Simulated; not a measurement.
# CaCd2P2: an internal coordinate against the cell, part 4 of 4

Aim: map the energy of CaCd₂P₂ (P-3m1, No. 164; 5 atoms in the cell) over two coordinates, and find its wells, ridges and stiffness.

DFT LDA, scalar-relativistic, plane waves, PAW. Earlier steps stand in the parts before.

### 10 The run at (0.267 Å, 19.20 Å³)

File input.yaml:

```yaml
crystal:
  lattice:
    - [4.0839131371, 0.0, 0.0]
    - [-2.0419565685, 3.5367725236, 0.0]
    - [0.0, 0.0, 6.6473520063]
  atoms:
    - { symbol: Ca, position: [0.0, 0.0, 0.0] }
    - { symbol: Cd, position: [0.3333333333, 0.6666666667, 0.6384687327] }
    - { symbol: Cd, position: [0.6666666667, 0.3333333333, 0.3615312673] }
    - { symbol: P, position: [0.3333333333, 0.6666666667, 0.2766217455] }
    - { symbol: P, position: [0.6666666667, 0.3333333333, 0.7233782545] }
basis:
  ecutwfc: 420
kpoints:
  mp_grid: { grid: [9, 9, 4] }
hamiltonian:
  xc: lda
scf:
  occupations: { method: gaussian, width: 0.05 }
output:
  forces: true
  stress: true
  eigenvalues: true
```

Command:

```bash
$ dft run input.yaml --threads 1 --pin off --max-ram 2048MiB --backend cpu --events-out ev --progress --plain --runs-dir out
```

The program printed, shortened:

```text
[...]
SCF converged after 7 iterations
Free energy (F): -19462.298992 eV
[...]
E sigma→0 (E₀):  -19462.298992 eV
Fermi energy:    12.328620 eV
[...]
--- Forces (eV/Å), atoms counted from 1 ---
  atom   1  Ca    -0.00000000     0.00000000     0.00000000
  atom   2  Cd     0.00000000    -0.00000000     1.29756470
  atom   3  Cd    -0.00000000     0.00000000    -1.29756470
  atom   4  P     -0.00000000    -0.00000000    -3.33672996
  atom   5  P      0.00000000     0.00000000     3.33672996
[...]
--- Stress (GPa, compression-positive) ---
       12.505792      -0.000000       0.000000
       -0.000000      12.505792      -0.000000
        0.000000      -0.000000      17.458601
  P = ⅓ Tr σ = 14.1567 GPa (141.567 kbar)
--- Band table (eV; the first three rows and the last of 43) ---
[...]
```

Wall time 4.9 s (1 thread of Intel Xeon Platinum 8375C at 2.90GHz (Ice Lake), shared host); peak memory 0.47 GiB.

On the map this point reads 218 meV/atom.

### 11 The run at (0.133 Å, 20.87 Å³)

File input.yaml:

```yaml
crystal:
  lattice:
    - [4.1990111539, 0.0, 0.0]
    - [-2.0995055769, 3.6364503301, 0.0]
    - [0.0, 0.0, 6.8346961068]
  atoms:
    - { symbol: Ca, position: [0.0, 0.0, 0.0] }
    - { symbol: Cd, position: [0.3333333333, 0.6666666667, 0.6384687327] }
    - { symbol: Cd, position: [0.6666666667, 0.3333333333, 0.3615312673] }
    - { symbol: P, position: [0.3333333333, 0.6666666667, 0.2571036868] }
    - { symbol: P, position: [0.6666666667, 0.3333333333, 0.7428963132] }
basis:
  ecutwfc: 420
kpoints:
  mp_grid: { grid: [9, 9, 4] }
hamiltonian:
  xc: lda
scf:
  occupations: { method: gaussian, width: 0.05 }
output:
  forces: true
  stress: true
  eigenvalues: true
```

Command:

```bash
$ dft run input.yaml --threads 1 --pin off --max-ram 2048MiB --backend cpu --events-out ev --progress --plain --runs-dir out
```

The program printed, shortened:

```text
[...]
SCF converged after 7 iterations
Free energy (F): -19463.247322 eV
[...]
E sigma→0 (E₀):  -19463.247322 eV
Fermi energy:    10.953982 eV
[...]
--- Forces (eV/Å), atoms counted from 1 ---
  atom   1  Ca     0.00000000     0.00000000     0.00000000
  atom   2  Cd     0.00000000     0.00000000     0.24821228
  atom   3  Cd    -0.00000000    -0.00000000    -0.24821228
  atom   4  P      0.00000000     0.00000000    -1.10685523
  atom   5  P      0.00000000    -0.00000000     1.10685523
[...]
--- Stress (GPa, compression-positive) ---
        1.396294       0.000000       0.000000
       -0.000000       1.396294       0.000000
        0.000000       0.000000       3.049650
  P = ⅓ Tr σ = 1.9474 GPa (19.474 kbar)
--- Band table (eV; the first three rows and the last of 43) ---
[...]
```

Run time: 5.7 s. Hardware: 1 thread of Intel Xeon Platinum 8375C at 2.90GHz (Ice Lake), shared host; peak memory 0.48 GiB.

That is 29 meV/atom from the zero.

### 12 Point (0.133 Å, 21.99 Å³)

input.yaml: that of step 11 with these lines changed.

```diff
@@ -2,5 +2,5 @@
   lattice:
-    - [4.1990111539, 0.0, 0.0]
-    - [-2.0995055769, 3.6364503301, 0.0]
-    - [0.0, 0.0, 6.8346961068]
+    - [4.272373013, 0.0, 0.0]
+    - [-2.1361865065, 3.6999835637, 0.0]
+    - [0.0, 0.0, 6.9541066047]
   atoms:
```

Command:

```bash
$ dft run input.yaml --threads 1 --pin off --max-ram 2048MiB --backend cpu --events-out ev --progress --plain --runs-dir out
```

The program printed, shortened:

```text
Warning: RAYON_NUM_THREADS=1 ignored (pool sized by the plan → 1); use --threads N
[...]
[... 5 set-up lines as earlier in the session ...]
[...]
Crystal: 5 atoms, lattice volume = 109.929 Å³
[...]
  atom   2  Cd    -0.00000000    -0.00000000     0.16512432
  atom   3  Cd     0.00000000     0.00000000    -0.16512432
  atom   4  P     -0.00000000    -0.00000000    -0.80013953
  atom   5  P      0.00000000     0.00000000     0.80013953
[...]
--- Stress (GPa, compression-positive) ---
       -2.482486       0.000000      -0.000000
        0.000000      -2.482486       0.000000
       -0.000000       0.000000      -0.696239
  P = ⅓ Tr σ = -1.8871 GPa (-18.871 kbar)
--- Band table (eV; the first three rows and the last of 43) ---
[...]
```

Run time: 6.1 s. Hardware: 1 thread of Intel Xeon Platinum 8375C at 2.90GHz (Ice Lake), shared host; peak memory 0.47 GiB.

On the map this point reads 29 meV/atom.

### 13 Point (−0.133 Å, 21.99 Å³)

input.yaml: that of step 12 with these lines changed.

```diff
@@ -9,4 +9,4 @@
     - { symbol: Cd, position: [0.6666666667, 0.3333333333, 0.3615312673] }
-    - { symbol: P, position: [0.3333333333, 0.6666666667, 0.2571036868] }
-    - { symbol: P, position: [0.6666666667, 0.3333333333, 0.7428963132] }
+    - { symbol: P, position: [0.3333333333, 0.6666666667, 0.2180968318] }
+    - { symbol: P, position: [0.6666666667, 0.3333333333, 0.7819031682] }
 basis:
```

Command:

```bash
$ dft run input.yaml --threads 1 --pin off --max-ram 2048MiB --backend cpu --events-out ev --progress --plain --runs-dir out
```

The program printed, shortened:

```text
Warning: RAYON_NUM_THREADS=1 ignored (pool sized by the plan → 1); use --threads N
[...]
[... 5 set-up lines as earlier in the session ...]
[...]
Crystal: 5 atoms, lattice volume = 109.929 Å³
[...]
  atom   2  Cd     0.00000000    -0.00000000     0.02789294
  atom   3  Cd     0.00000000     0.00000000    -0.02789294
  atom   4  P      0.00000000    -0.00000000     1.01087339
  atom   5  P     -0.00000000     0.00000000    -1.01087339
[...]
--- Stress (GPa, compression-positive) ---
       -4.065604       0.000000      -0.000000
        0.000000      -4.065604      -0.000000
       -0.000000      -0.000000      -4.803948
  P = ⅓ Tr σ = -4.3117 GPa (-43.117 kbar)
--- Band table (eV; the first three rows and the last of 43) ---
[...]
```

Run time: 5.9 s. Hardware: 1 thread of Intel Xeon Platinum 8375C at 2.90GHz (Ice Lake), shared host; peak memory 0.49 GiB.

That is 45 meV/atom from the zero.

### 14 Grid point (−0.267 Å, 20.87 Å³)

File input.yaml:

```yaml
crystal:
  lattice:
    - [4.1990111539, 0.0, 0.0]
    - [-2.0995055769, 3.6364503301, 0.0]
    - [0.0, 0.0, 6.8346961068]
  atoms:
    - { symbol: Ca, position: [0.0, 0.0, 0.0] }
    - { symbol: Cd, position: [0.3333333333, 0.6666666667, 0.6384687327] }
    - { symbol: Cd, position: [0.6666666667, 0.3333333333, 0.3615312673] }
    - { symbol: P, position: [0.3333333333, 0.6666666667, 0.1985787731] }
    - { symbol: P, position: [0.6666666667, 0.3333333333, 0.8014212269] }
basis:
  ecutwfc: 420
kpoints:
  mp_grid: { grid: [9, 9, 4] }
hamiltonian:
  xc: lda
scf:
  occupations: { method: gaussian, width: 0.05 }
output:
  forces: true
  stress: true
  eigenvalues: true
```

Command:

```bash
$ dft run input.yaml --threads 1 --pin off --max-ram 2048MiB --backend cpu --events-out ev --progress --plain --runs-dir out
```

The program printed, shortened:

```text
[...]
SCF converged after 7 iterations
Free energy (F): -19462.891730 eV
[...]
E sigma→0 (E₀):  -19462.891730 eV
Fermi energy:    10.594301 eV
[...]
--- Forces (eV/Å), atoms counted from 1 ---
  atom   1  Ca    -0.00000000    -0.00000000     0.00000000
  atom   2  Cd     0.00000000     0.00000000     0.09545089
  atom   3  Cd    -0.00000000    -0.00000000    -0.09545089
  atom   4  P      0.00000000     0.00000000     1.78191906
  atom   5  P     -0.00000000    -0.00000000    -1.78191906
[...]
--- Stress (GPa, compression-positive) ---
       -0.374096      -0.000000       0.000000
       -0.000000      -0.374096       0.000000
        0.000000       0.000000      -3.232705
  P = ⅓ Tr σ = -1.3270 GPa (-13.270 kbar)
--- Band table (eV; the first three rows and the last of 43) ---
[...]
```

Wall time 5.6 s (1 thread of Intel Xeon Platinum 8375C at 2.90GHz (Ice Lake), shared host); peak memory 0.48 GiB.

Energy on the map's scale: 100 meV/atom.

### 15 Energy over the grid

49 points were computed. Energies in meV/atom, from the relaxed crystal:

```tsv
volume per atom at fixed shape (Å³) ↓, shift of P4 along [0 0 1], its symmetry partners moved alike (measured in the relaxed cell) (Å) →	−0.400	−0.267	−0.133	0.000	0.133	0.267	0.400
22.54	247	138	63	27	38	104	237
21.99	231	120	45	13	29	103	249
21.43	220	107	33	3	26	109	268
20.87	214	100	26	0	29	122	295
20.32	214	98	26	4	39	144	333
19.76	221	104	33	15	59	175	381
19.20	237	119	49	37	89	218	443
```

The pressure (GPa) at each point:

```
volume per atom at fixed shape (Å³) ↓, shift of P4 along [0 0 1], its symmetry partners moved alike (measured in the relaxed cell) (Å) →  −0.400  −0.267  −0.133  0.000  0.133  0.267  0.400
                                                                                                                                   22.54    −5.1    −5.7    −5.6   −4.9   −3.4   −1.1    2.3
                                                                                                                                   21.99    −3.9    −4.4    −4.3   −3.5   −1.9    0.7    4.3
                                                                                                                                   21.43    −2.5    −3.0    −2.8   −1.9   −0.1    2.7    6.7
                                                                                                                                   20.87    −0.9    −1.3    −1.1    0.0    1.9    5.0    9.3
                                                                                                                                   20.32     1.0     0.6     1.0    2.2    4.3    7.6   12.3
                                                                                                                                   19.76     3.2     2.9     3.3    4.7    7.1   10.7   15.7
                                                                                                                                   19.20     5.7     5.5     6.0    7.6   10.2   14.2   19.7
```

### 16 Outcome

What follows sums up all 4 parts. Changes of volume or cell count from the first structure of part 1.

| quantity | value |
| --- | --- |
| relaxed cell | a = 4.199 Å, b = 4.199 Å, c = 6.835 Å, α = 90.00°, β = 90.00°, γ = 120.00° |
| space group (0.01 Å) | P-3m1 (No. 164) |
| volume | 20.87 Å³/atom |
| formation energy (elements from runs with the same settings, not shown) | -0.62 eV/atom |
| lowest point | (0.000 Å, 20.87 Å³), 0 meV/atom |
| highest computed point | (0.400 Å, 19.20 Å³), 443 meV/atom above the lowest |
| pressure (GPa) | −5.7 at (−0.267 Å, 22.54 Å³) to 19.7 at (0.400 Å, 19.20 Å³); 0.0 at the lowest point |
| time for all points | 4.7 min on 1 thread, shared host |
| step 5, run with scf.algorithm direct_min, preconditioner kerker (against step 4) | 0.0 meV/atom |

Relaxation lowered the volume by 6.3 %. LDA usually gives cells that are too small. The lowest computed point is at (0.000 Å, 20.87 Å³), which is the relaxed crystal itself. No other kind of well shows on this grid. The highest computed point, (0.400 Å, 19.20 Å³), lies 443 meV/atom above the lowest. Round the minimum the valley is somewhat tilted: raising the first coordinate shifts the best value of volume per atom at fixed shape upwards (coupling k₁₂/√(k₁₁k₂₂) about −0.3). A rigid map gives upper bounds: relaxing the other coordinates can only lower a point.
